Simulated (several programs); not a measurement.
**Many methods on one cell: LaH₃ (Fm-3m)**

LaH₃ (Fm-3m) from a database structure, relaxed with r2SCAN in the unnamed code, was computed with several methods. It is cubic, Fm-3m (No. 225); a = 5.573 Å in the conventional setting, 10.82 Å³ an atom. Around La lie 14 H at 2.41–2.79 Å; around H lie 4 La at 2.41 Å and 4 H at 2.41 Å; around H lie 8 H at 2.41 Å and 6 La at 2.79 Å. (Simulation; spin polarisation is off.)

```cif
data_structure
_symmetry_space_group_name_H-M 'Fm-3m'
_symmetry_Int_Tables_number 225
_cell_length_a 5.5728
_cell_length_b 5.5728
_cell_length_c 5.5728
_cell_angle_alpha 90.000
_cell_angle_beta 90.000
_cell_angle_gamma 90.000
_cell_volume 173.07
loop_
_atom_site_label
_atom_site_type_symbol
_atom_site_symmetry_multiplicity
_atom_site_Wyckoff_symbol
_atom_site_fract_x
_atom_site_fract_y
_atom_site_fract_z
_atom_site_occupancy
La1 La 4 a 0.00000 0.00000 0.00000 1
H1 H 8 c 0.75000 0.25000 0.25000 1
H2 H 4 b 0.00000 0.50000 0.00000 1
```

Gaps and times are for a single point on this cell; volume and bulk modulus come from each method's own relaxation or energy curve at fixed shape. Times are rough, from shared hosts (Arm Neoverse N1; Arm Neoverse V1), and each method has its own mesh and cell size. PM6 (MOPAC), PM7 (MOPAC) treat a cluster of cells at its zone centre, which samples few k points: where these miss a band edge, the gap comes out too large for that reason alone. Gaps from k meshes are read at a limited set of points (mesh, symmetry points, PBE's band edges), so each method's own least gap may be somewhat smaller. xTB and the PM methods were fitted mostly to molecules, and can miss a solid's gap by electronvolts. Times of the plane-wave ladder aren't listed, since it ran on unlike processors and cards. d marks a direct gap, i an indirect one (no mark: not told apart), a dash a value that wasn't computed or didn't pass its checks.

| method | kind | gap (eV) | own volume (Å³/atom) | bulk modulus (GPa) | atoms computed | processor time |
| --- | --- | --- | --- | --- | --- | --- |
| PBEsol | semilocal | – | 10.41 | – | 4 | – |
| light PBE (260 eV and a coarse mesh) | light plane-wave | overlap 0.15 | – | – | 4 | 0.8 s |
| PBE | semilocal | overlap 0.15 | 10.79 | 79 | 4 | – |
| LDA | semilocal | overlap 0.16 | 10.21 | – | 4 | – |
| r2SCAN | semilocal | 0.15 i | 10.82 | 81 | 4 | – |
| PM7 (MOPAC) | semi-empirical | 5.53 | – | – | cluster | – |
| PM6 (MOPAC) | semi-empirical | 5.50 | – | – | cluster | – |
| PBE+SOC | semilocal | overlap 0.17 | – | – | 4 | – |
| HSE06 | hybrid | 0.26 i | 10.71 | – | 4 | – |
| PBE0 | hybrid | 0.89 i | – | – | 4 | – |
| HSE06+SOC | hybrid | 0.21 i | – | – | 4 | – |

Against HSE06 (0.26 eV) and with closed or daggered gaps left aside, the nearest gap at the points sampled is that of HSE06+SOC (-0.05 eV) and the farthest that of PM7 (MOPAC) (+5.27 eV). HSE06 is only a yardstick of convenience, and nearness to it can be luck.

Volumes against r2SCAN's: PBEsol -3.8 %, PBE -0.2 %, LDA -5.6 %, HSE06 -1.0 %.

Runs without a result: GFN1-xTB (tblite) (single point), GFN2-xTB (tblite) (single point), PBE/single zeta (GPAW) (single point).

With PBE the bands overlap or touch, or nearly. Semilocal functionals can close a real gap, so this doesn't show a metal; small gaps of other methods may in turn close between the points read or with spin-orbit coupling, and the solid may be a semimetal.

Only the rows marked +SOC include spin-orbit coupling.
